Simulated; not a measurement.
Space group R3m:H (No. 160). a = 5.154 Å, b = 5.154 Å, c = 8.366 Å, α = 90.00°, β = 90.00°, γ = 120.00°
```json
{"atom": "Ag", "site": "3a", "symmetry": "3m", "x": "0.3333", "y": "0.6667", "z": "0.6745"}
{"atom": "N", "site": "3a", "symmetry": "3m", "x": "0.3333", "y": "0.6667", "z": "0.0911"}
{"atom": "O", "site": "9b", "symmetry": ".m", "x": "0.4749", "y": "0.5251", "z": "0.0887"}
```

Equation of state of this AgNO$_{3}$ structure (not necessarily the ground state), with shape and atoms relaxed at each volume where symmetry leaves them free. Computed with DFT PBE+D3(BJ), scalar-relativistic, plane waves, PAW.

Settings: cutoff 420 eV, Γ-centred mesh 6×6×6 on the computed 5-atom cell, Gaussian smearing of 0.02 eV; no spin polarisation.

```csv
V (Å³/atom),E − E(largest V) (meV/atom),P (GPa),gap on mesh (eV)
11.291,14.53,5.71,1.42
11.676,3.09,3.92,1.51
12.061,-4.45,2.40,1.58
12.446,-8.63,1.10,1.65
12.831,-9.90,0.01,1.71
13.216,-8.80,-0.90,1.76
13.601,-5.84,-1.62,1.81
14.114,0.00,-2.05,1.89
```

Q: Fit a third-order Birch–Murnaghan equation to E(V).

A: V0 = 12.84 Å³/atom, B0 = 31 GPa, B0' = 5.8.

Cost: 8 runs of about 1.6 core-minutes in all, on AMD EPYC 9R45 (Zen 5) (shared hosts).